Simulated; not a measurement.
# C: experiment and calculation

**What was measured.**

From “Characterization of the Materials Synthesized by High Pressure-High Temperature Treatment of a Polymer Derived t-BC2N Ceramic”, 2011, pmc:5448883, for a powder of C: lattice constant a 3.567 Å.

How close the calculation comes is told below.

Level of theory: DFT PBE, scalar-relativistic, plane waves, PAW.

Plane waves to 420 eV, a k mesh through Γ of 12×12×12 on the computed 2-atom cell and Gaussian smearing (0.02 eV); no spin polarisation.

Relaxed structure, symmetry kept:

```
C
1.0
     0.00000    1.78574    1.78574
     1.78574    0.00000    1.78574
     1.78574    1.78574    0.00000
C
2
Direct
  0.00000 0.00000 0.00000
  0.25000 0.25000 0.25000
```

```
Space group                                                       : Fd-3m (No. 227)
Volume per atom                                                   : 5.69 Å³
Formation energy from the elements' standard states (uncorrected) : +0.136 eV/atom
Kohn–Sham band gap                                                : 4.13 eV
Löwdin character of the top 1 eV of the valence band              : C 2p 98 %
Löwdin character of the lowest 1 eV of the conduction band        : C 2p 53 %, C 2s 38 %, unprojected 9 %
```

Measured lattice constant a of C: 3.567 Å (powder; quoted in the paper above). This calculation gives 3.571 Å (+0.1 %). The calculation is for 0 K without zero-point motion.

Of two timed runs behind this (inputs of 2 to 4 atoms), the shorter took 2.5 s of wall time and the longer 18 s, on one thread of Arm Neoverse V2 (where recorded). Among them: PBE single point, 18 s. Launch command of the longer: `dft run input.yaml --threads 1 --pin off --max-ram 2560MiB --backend cpu --events-out ev --progress --plain --runs-dir out`. Some hosts were shared, and the program was a development build.
